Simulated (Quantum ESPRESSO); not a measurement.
# AlAs (F-43m) in Quantum ESPRESSO: further runs, part 2 of 2

Quantum ESPRESSO 7.5. Earlier steps stand in the parts before.

## 3. Dielectric tensor, PBEsol

File pw.in:

```
&CONTROL
  calculation = 'scf'
  prefix = 'pwscf'
  outdir = './tmp'
  pseudo_dir = './pseudo'
  tprnfor = .true.
  tstress = .true.
  disk_io = 'low'
/
&SYSTEM
  ibrav = 0
  nat = 2
  ntyp = 2
  ecutwfc = 84
  nbnd = 15
  occupations = 'smearing'
  smearing = 'fd'
  degauss = 0.00367493
/
&ELECTRONS
  conv_thr = 4d-10
  electron_maxstep = 120
  mixing_beta = 0.5
/
ATOMIC_SPECIES
As    74.9216 As.upf
Al    26.9815 Al.upf
CELL_PARAMETERS angstrom
   0.0000000000    2.8304000000    2.8304000000
   2.8304000000    0.0000000000    2.8304000000
   2.8304000000    2.8304000000    0.0000000000
ATOMIC_POSITIONS crystal
As     0.7500000000    0.7500000000    0.7500000000
Al     0.0000000000    0.0000000000    0.0000000000
K_POINTS automatic
10 10 10 0 0 0
```

File scf2.in:

```
&CONTROL
  calculation = 'scf'
  prefix = 'pwscf'
  outdir = './tmp'
  pseudo_dir = './pseudo'
  tprnfor = .true.
  tstress = .true.
  disk_io = 'low'
/
&SYSTEM
  ibrav = 0
  nat = 2
  ntyp = 2
  ecutwfc = 84
  nbnd = 15
  occupations = 'fixed'
/
&ELECTRONS
  conv_thr = 1d-13
  electron_maxstep = 120
  mixing_beta = 0.5
  startingpot = 'file'
  startingwfc = 'file'
/
ATOMIC_SPECIES
As    74.9216 As.upf
Al    26.9815 Al.upf
CELL_PARAMETERS angstrom
   0.0000000000    2.8304000000    2.8304000000
   2.8304000000    0.0000000000    2.8304000000
   2.8304000000    2.8304000000    0.0000000000
ATOMIC_POSITIONS crystal
As     0.7500000000    0.7500000000    0.7500000000
Al     0.0000000000    0.0000000000    0.0000000000
K_POINTS automatic
10 10 10 0 0 0
```

File ph.in:

```
dielectric of AlAs
&INPUTPH
  prefix = 'pwscf'
  outdir = './tmp'
  tr2_ph = 1d-18
  fildyn = 'dyn'
  niter_ph = 90
  alpha_mix(1) = 0.7
  epsil = .true.
  trans = .false.
  zeu = .true.
/
0.0000000000 0.0000000000 0.0000000000
```

Potentials or basis: PseudoDojo 0.4.1 SR PBEsol standard.

Launch:

```console
$ OMP_NUM_THREADS=1 pw.x -in pw.in > pw.out
$ OMP_NUM_THREADS=1 pw.x -in scf2.in > scf2.out
$ OMP_NUM_THREADS=1 ph.x -in ph.in > ph.out
```

pw.out:

```text
This program is part of the open-source Quantum ESPRESSO suite
     for quantum simulation of materials; please cite
[... 9 lines left out ...]
     --------------------
     sticks:   dense  smooth     PW     G-vecs:    dense   smooth      PW
     Sum        1333    1333    379                31879    31879    5029

     Using Slab Decomposition

     bravais-lattice index     =            0
     lattice parameter (alat)  =       7.5642  a.u.
     unit-cell volume          =     306.0343 (a.u.)^3
     number of atoms/cell      =            2
     number of atomic types    =            2
     number of electrons       =        18.00
     number of Kohn-Sham states=           15
     kinetic-energy cutoff     =      84.0000  Ry
     charge density cutoff     =     336.0000  Ry
     scf convergence threshold =      4.0E-10
     mixing beta               =       0.5000
     number of iterations used =            8  plain     mixing
     Exchange-correlation= PBESOL
                           (   1   4  10   8   0   0   0)

     celldm(1)=   7.564177  celldm(2)=   0.000000  celldm(3)=   0.000000
     celldm(4)=   0.000000  celldm(5)=   0.000000  celldm(6)=   0.000000

     crystal axes: (cart. coord. in units of alat)
               a(1) = (   0.000000   0.707107   0.707107 )
               a(2) = (   0.707107   0.000000   0.707107 )
               a(3) = (   0.707107   0.707107   0.000000 )

     reciprocal axes: (cart. coord. in units 2 pi/alat)
               b(1) = ( -0.707107  0.707107  0.707107 )
               b(2) = (  0.707107 -0.707107  0.707107 )
               b(3) = (  0.707107  0.707107 -0.707107 )

     PseudoPot. # 1 for As read from file:
     As.upf
     Pseudo is Norm-conserving + core correction, Zval = 15.0
     Generated using ONCVPSP code by D. R. Hamann
     Using radial grid of 1342 points,  6 beta functions with:
                l(1) =   0
                l(2) =   0
                l(3) =   1
                l(4) =   1
                l(5) =   2
                l(6) =   2

     PseudoPot. # 2 for Al read from file:
     Al.upf
     Pseudo is Norm-conserving + core correction, Zval =  3.0
     Generated using ONCVPSP code by D. R. Hamann
     Using radial grid of 1876 points,  6 beta functions with:
                l(1) =   0
                l(2) =   0
                l(3) =   1
                l(4) =   1
                l(5) =   2
                l(6) =   2

     atomic species   valence    mass     pseudopotential
     As               15.00    74.92160     As( 1.00)
     Al                3.00    26.98150     Al( 1.00)

     24 Sym. Ops. (no inversion) found

   Cartesian axes

     site n.     atom                  positions (alat units)
         1        As     tau(   1) = (   1.0606602   1.0606602   1.0606602  )
         2        Al     tau(   2) = (   0.0000000   0.0000000   0.0000000  )

     number of k points=    47  Fermi-Dirac smearing, width (Ry)=  0.0037
                       cart. coord. in units 2pi/alat
        k(    1) = (   0.0000000   0.0000000   0.0000000), wk =   0.0020000
        k(    2) = (   0.0707107   0.0707107  -0.0707107), wk =   0.0160000
        k(    3) = (   0.1414214   0.1414214  -0.1414214), wk =   0.0160000
        k(    4) = (   0.2121320   0.2121320  -0.2121320), wk =   0.0160000
        k(    5) = (   0.2828427   0.2828427  -0.2828427), wk =   0.0160000
        k(    6) = (  -0.3535534  -0.3535534   0.3535534), wk =   0.0080000
[... 39 lines left out ...]
        k(   46) = (  -0.0707107  -0.3535534   0.6363961), wk =   0.0480000
        k(   47) = (  -0.7071068   0.2828427   0.0000000), wk =   0.0240000

     Dense  grid:    31879 G-vectors     FFT dimensions: (  45,  45,  45)

     Initial potential from superposition of free atoms

     starting charge      17.9974, renormalised to      18.0000
     Starting wfcs are   13 randomized atomic wfcs +    2 random wfcs

     Self-consistent Calculation

     iteration #  1     ecut=    84.00 Ry     beta= 0.50
     Davidson diagonalization with overlap
     ethr =  1.00E-02,  avg # of iterations =  6.0

     Threshold (ethr) on eigenvalues was too large:
     Diagonalizing with lowered threshold

     Davidson diagonalization with overlap
     ethr =  3.41E-04,  avg # of iterations =  2.6

     total energy              =    -216.56493143 Ry
     estimated scf accuracy    <       0.06162019 Ry

     iteration #  2     ecut=    84.00 Ry     beta= 0.50
     Davidson diagonalization with overlap
     ethr =  3.42E-04,  avg # of iterations =  1.9

     total energy              =    -216.56998129 Ry
     estimated scf accuracy    <       0.00618777 Ry

     iteration #  3     ecut=    84.00 Ry     beta= 0.50
     Davidson diagonalization with overlap
     ethr =  3.44E-05,  avg # of iterations =  5.1

     total energy              =    -216.57008826 Ry
     estimated scf accuracy    <       0.00074410 Ry
[... 40 lines left out ...]
     total energy              =    -216.57012849 Ry
     estimated scf accuracy    <          4.5E-09 Ry

     iteration # 10     ecut=    84.00 Ry     beta= 0.50
     Davidson diagonalization with overlap
     ethr =  2.49E-11,  avg # of iterations =  1.0

     total energy              =    -216.57012849 Ry
     estimated scf accuracy    <          1.1E-09 Ry

     iteration # 11     ecut=    84.00 Ry     beta= 0.50
     Davidson diagonalization with overlap
     ethr =  5.98E-12,  avg # of iterations =  1.3

     End of self-consistent calculation

          k = 0.0000 0.0000 0.0000 (  3943 PWs)   bands (ev):

   -28.0687 -28.0687 -28.0687 -28.0567 -28.0567  -5.4916   6.4036   6.4036
     6.4036   8.3548  10.6732  10.6732  10.6732  15.4368  15.4382

          k = 0.0707 0.0707-0.0707 (  3939 PWs)   bands (ev):

   -28.0687 -28.0686 -28.0686 -28.0567 -28.0567  -5.3932   5.3530   6.2958
     6.2958   9.0113  10.8643  10.8652  10.8652  14.9557  14.9557

          k = 0.1414 0.1414-0.1414 (  3975 PWs)   bands (ev):

   -28.0686 -28.0684 -28.0684 -28.0567 -28.0567  -5.1110   3.7548   6.0531
     6.0531   9.0990  11.2106  11.2106  12.0171  14.5655  14.5656

          k = 0.2121 0.2121-0.2121 (  3960 PWs)   bands (ev):

   -28.0685 -28.0681 -28.0681 -28.0566 -28.0566  -4.6948   2.2996   5.8072
     5.8072   8.7987  11.2771  11.2771  13.4601  15.0649  15.0649
[... 118 lines left out ...]
   -28.0694 -28.0669 -28.0669 -28.0572 -28.0559  -3.8156   1.4224   4.3599
     4.3599   7.9512   8.8817  15.6172  15.6172  16.6903  18.2436

          k =-0.0707-0.6364 0.6364 (  3986 PWs)   bands (ev):

   -28.0693 -28.0669 -28.0669 -28.0572 -28.0559  -3.5951   1.1263   3.8808
     4.3164   8.0632   9.1492  15.6258  15.7778  17.3448  18.3042

          k = 0.0000-0.5657 0.5657 (  3979 PWs)   bands (ev):

   -28.0690 -28.0671 -28.0669 -28.0571 -28.0560  -3.5284   1.1530   3.1834
     4.4629   8.3628  10.4583  15.0830  15.1640  15.7013  16.7239

          k =-0.7071 0.0000 0.0000 (  3984 PWs)   bands (ev):

   -28.0695 -28.0668 -28.0668 -28.0573 -28.0558  -3.5248   0.9678   4.2201
     4.2201   7.7299   8.6325  16.6687  16.6687  18.0393  19.0555

          k = 0.2828 0.1414 0.0000 (  3967 PWs)   bands (ev):

   -28.0688 -28.0681 -28.0680 -28.0568 -28.0565  -4.8686   3.3371   4.9644
     5.7572  10.0104  10.3722  11.9171  12.1959  13.9460  15.8791

          k = 0.3536 0.2121-0.0707 (  3973 PWs)   bands (ev):

   -28.0686 -28.0678 -28.0677 -28.0568 -28.0564  -4.4742   2.2856   4.4298
     5.4871   9.9470  10.7944  11.8698  12.5439  14.7450  16.7765

          k =-0.2828-0.4243 0.5657 (  3974 PWs)   bands (ev):

   -28.0684 -28.0678 -28.0675 -28.0567 -28.0564  -4.0770   1.3882   4.1802
     5.2153   9.8080  10.6658  12.3678  13.1517  15.7567  16.8493

          k =-0.2121-0.3536 0.4950 (  3982 PWs)   bands (ev):

   -28.0683 -28.0678 -28.0675 -28.0567 -28.0564  -3.8958   1.0263   4.1102
     5.1057   9.7620  10.5472  12.3430  14.3395  15.2848  17.0034
[... 28 lines left out ...]
   -28.0691 -28.0672 -28.0670 -28.0571 -28.0560  -3.7749   1.4258   3.9409
     4.2254   8.6648   9.5919  13.7888  15.5990  16.8093  17.9132

          k =-0.0707-0.4950 0.6364 (  3988 PWs)   bands (ev):

   -28.0689 -28.0673 -28.0669 -28.0570 -28.0561  -3.5729   1.2421   3.3075
     4.1503   9.0202  10.6136  13.3710  15.1352  15.9411  18.0312

          k =-0.0000-0.4243 0.5657 (  3986 PWs)   bands (ev):

   -28.0685 -28.0676 -28.0670 -28.0569 -28.0562  -3.5827   1.3173   2.9065
     4.3831   9.3819  12.1079  12.9974  13.5719  15.3671  16.6542

          k =-0.7071 0.1414 0.0000 (  3996 PWs)   bands (ev):

   -28.0692 -28.0670 -28.0668 -28.0572 -28.0559  -3.5137   1.0691   3.8446
     3.9457   8.4532   9.3792  15.0724  15.8122  16.9464  18.7938

          k =-0.1414-0.4243 0.7071 (  3993 PWs)   bands (ev):

   -28.0685 -28.0677 -28.0670 -28.0569 -28.0562  -3.6783   1.4072   3.2496
     4.1649  10.2165  11.2566  11.6197  14.8038  15.5387  17.1516

          k =-0.0707-0.3536 0.6364 (  3986 PWs)   bands (ev):

   -28.0683 -28.0679 -28.0669 -28.0569 -28.0562  -3.5589   1.3241   3.0741
     3.9536  10.4547  11.3512  12.5504  13.0981  15.9051  18.1174

          k =-0.7071 0.2828 0.0000 (  3982 PWs)   bands (ev):

   -28.0686 -28.0676 -28.0668 -28.0570 -28.0562  -3.4955   1.2760   3.2889
     3.5999  10.0654  11.1180  12.7209  13.3894  16.9331  18.7709

     the Fermi energy is     7.0863 ev

!    total energy              =    -216.57012849 Ry
     estimated scf accuracy    <          2.8E-10 Ry
     smearing contrib. (-TS)   =      -0.00000000 Ry
     internal energy E=F+TS    =    -216.57012848 Ry

     The total energy is F=E-TS. E is the sum of the following terms:
     one-electron contribution =    -135.18916709 Ry
     hartree contribution      =      74.85233141 Ry
     xc contribution           =     -49.19456676 Ry
     ewald contribution        =    -107.03872604 Ry

     convergence has been achieved in  11 iterations

     Forces acting on atoms (cartesian axes, Ry/au):

     atom    1 type  1   force =     0.00000000    0.00000000    0.00000000
     atom    2 type  2   force =     0.00000000    0.00000000    0.00000000

     Total force =     0.000000     Total SCF correction =     0.000000

     Computing stress (Cartesian axis) and pressure

          total   stress  (Ry/bohr**3)                   (kbar)     P=        5.11
   0.00003473   0.00000000   0.00000000            5.11        0.00        0.00
   0.00000000   0.00003473  -0.00000000            0.00        5.11       -0.00
   0.00000000  -0.00000000   0.00003473            0.00       -0.00        5.11

=------------------------------------------------------------------------------=
   JOB DONE.
=------------------------------------------------------------------------------=
```

It took 18 min on 1 thread of Intel Xeon at 2.50GHz (Skylake/Cascade Lake), shared host; peak memory 0.11 GiB.

Results:

```
Free energy                             : -2946.5867 eV
Pressure                                : 0.5 GPa
Band gap on the k mesh                  : 1.33 eV, indirect (least direct gap 1.95 eV)
Electronic dielectric tensor (diagonal) : 9.62
Born charges (mean of the diagonal)     : As -2.14; Al +2.12 e
```

Electronic dielectric tensor:
```
9.62 0.00 0.00
0.00 9.62 0.00
0.00 0.00 9.62
```

Born effective charge tensors (e):
atom 1, As
```
-2.14  0.00  0.00
 0.00 -2.14  0.00
 0.00  0.00 -2.14
```
atom 2, Al
```
2.12 0.00 0.00
0.00 2.12 0.00
0.00 0.00 2.12
```

Caveat: on a mesh that holds Γ this program's dielectric tensor can be off by some percent beyond the error of the mesh.

## 4. How close it comes

Step 2. A measured high-frequency dielectric constant of AlAs is 8.16 (a printed reference work, textbook); the calculated 10.00 misses it by +22.6 %.

Step 3. A measured high-frequency dielectric constant of AlAs is 8.16 (a printed reference work, textbook); the calculated 9.62 misses it by +17.8 %.
